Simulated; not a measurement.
# NiI2 (R-3m): which magnetic order lies lowest

One table from this session's results is given with a row withheld; the runs are named, their logs left out.

The COD entry's cell or inner coordinates are ideal or old and differ from later refinements, so a difference from it is no clean test against experiment.

Program: an electronic-structure code. Level of theory: DFT PBE, scalar-relativistic, plane waves, PAW. These are calculated values, not measurements.

The runs add the D3(BJ) dispersion term to the functional named.

**The structure to begin with**

Symmetry: R-3m, No. 166, trigonal system. The conventional cell has a = 3.903 Å, b = 3.903 Å, c = 19.385 Å, α = 90.00°, β = 90.00°, γ = 120.00°. Around Ni (site symmetry -3m) lie 6 I at 2.71 Å. I (site symmetry 3m) is surrounded by 3 Ni at 2.71 Å.

Structure file:

```cif
data_structure
_symmetry_space_group_name_H-M 'P 1'
_symmetry_Int_Tables_number 1
_cell_length_a 6.8432
_cell_length_b 6.8432
_cell_length_c 6.8432
_cell_angle_alpha 33.141
_cell_angle_beta 33.141
_cell_angle_gamma 33.141
_cell_volume 85.26
loop_
_atom_site_label
_atom_site_type_symbol
_atom_site_fract_x
_atom_site_fract_y
_atom_site_fract_z
_atom_site_occupancy
Ni1 Ni 0.00000 0.00000 0.00000 1
I1 I 0.25550 0.25550 0.25550 1
I2 I 0.74450 0.74450 0.74450 1
```

An earlier run at PBE left this cell at 28.419 Å³/atom and 0.00 GPa (10×10×10 mesh).

The first run:

input.yaml

```yaml
crystal:
  lattice:
    - [1.9516559406, -1.1267890827, 12.9230050436]
    - [0.0, 2.2535781653, 12.9230050436]
    - [-1.9516559406, -1.1267890827, 12.9230050436]
  atoms:
    - { symbol: Ni, position: [0.0, 0.0, 0.0], spin: 2.0 }
    - { symbol: I, position: [0.1277524464, 0.1277524464, 0.1277524464] }
    - { symbol: I, position: [0.3722475536, 0.3722475536, 0.3722475536] }
    - { symbol: Ni, position: [0.5, 0.5, 0.5], spin: 2.0 }
    - { symbol: I, position: [0.6277524464, 0.6277524464, 0.6277524464] }
    - { symbol: I, position: [0.8722475536, 0.8722475536, 0.8722475536] }
basis:
  ecutwfc: 420
  ecutrho_ratio: 4
kpoints:
  mp_grid: { grid: [8, 8, 8] }
hamiltonian:
  xc: pbe
  dispersion: d3bj
scf:
  occupations: { method: gaussian, width: 0.05 }
  lower_state_search: "off"
output:
  forces: true
  stress: true
  eigenvalues: true
  populations: true
magnetization:
  spin_polarized: true
```

Command:

```bash
dft run input.yaml --threads 4 --pin off --max-ram 10240MiB --backend cpu --events-out ev --progress --plain --runs-dir out
```

Steps of the session up to this table: Ferromagnetic, larger cell; Antiferromagnetic, propagation vector (0, 0, 3/2); Antiferromagnetic, propagation vector (0, -1/2, 1/2); Antiferromagnetic, propagation vector (-1/2, 0, 1); No spin polarisation.

One table of the session follows, with a row left open; its other results are not shown here.

It belongs to the step «The orders side by side». 

```
                                               order  above the lowest (meV/atom)  largest moment (μB)  pressure (GPa)  gap on the mesh (eV)
                                       ferromagnetic                         10.8                 1.25             0.0                  0.09
   antiferromagnetic, propagation vector (0, 0, 3/2)                          0.0                 1.22            -0.3                  0.27
antiferromagnetic, propagation vector (0, -1/2, 1/2)                            ?                    ?               ?                     ?
  antiferromagnetic, propagation vector (-1/2, 0, 1)                         18.9                 1.23            -0.1                  0.06
                                no spin polarisation                        102.3                 0.00            -2.5                  0.00
```

Estimate the missing values for antiferromagnetic, propagation vector (0, -1/2, 1/2).

As computed: above the lowest (meV/atom): 10.9; largest moment (μB): 1.21; pressure (GPa): -0.3; gap on the mesh (eV): 0.18. In the column «above the lowest (meV/atom)» it lies between ferromagnetic (10.8) and antiferromagnetic, propagation vector (-1/2, 0, 1) (18.9).

The first row is the run of the earlier session that started with parallel moments (-6955.6446 eV/atom).

Caveats from the session: Only these orders were tried, at zero temperature; the one found in experiment may not be among them.

Wall times with 3 to 6 atoms in the input, where recorded: PBE+D3(BJ) single point (7 runs), 2.7 to 30 s each; PBE+D3(BJ) cell relaxation (2 runs), 44 s to 3.2 min each. They ran on 4 threads of Intel Xeon Platinum 8488C (Sapphire Rapids). This isn't a like-for-like benchmark. The hosts were shared, and the program was a development build.
